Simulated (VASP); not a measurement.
Crystal: TiH2.

```
Ti H
1.0
    -1.59650    1.59650    2.13350
     1.59650   -1.59650    2.13350
     1.59650    1.59650   -2.13350
Ti H
1 2
Direct
  0.00000 0.00000 0.00000
  0.25000 0.75000 0.50000
  0.75000 0.25000 0.50000
```

Program: VASP 6.6.1. Alike in all runs: potentials or basis VASP PAW PBE potentials, release 64 (Ti_sv, H); no spin polarisation; cell as given; k mesh 12 × 12 × 12.

Question: Order these runs on this cell by their pressure, lowest first.
A. level PBE; cutoff (eV) 520; smearing gaussian 0.02 eV
B. level r2SCAN+U; U Ti d U = 5.3 eV, J = 0.9 eV; cutoff (eV) 800; smearing gaussian 0.1 eV; LDAUTYPE 1; hund's J 0.9; other keys ISYM = 1; ENCUT = 800; LASPH = no
C. level vdW-DF-cx; cutoff (eV) 520; smearing fermi-dirac 0.05 eV

Answer: C (-4.2 GPa), A (-1.1 GPa), B (5.6 GPa).

Caveats: the PAW data sets were made with another functional, which shifts forces and pressure a little (some runs); U without spin polarisation on a metal has little footing (some runs); the U is typed as a test and isn't derived for this compound (some runs).

Cost: 3 timed runs behind this (inputs of 3 atoms) needed 38 s to 11 min of wall time each, on one MPI rank of Intel Xeon Platinum 8488C (Sapphire Rapids). Of these: PBE single point, 38 s; r2SCAN+U band structure, 11 min. Each time covers all that its run computed. The hosts were shared, so the times are rough.
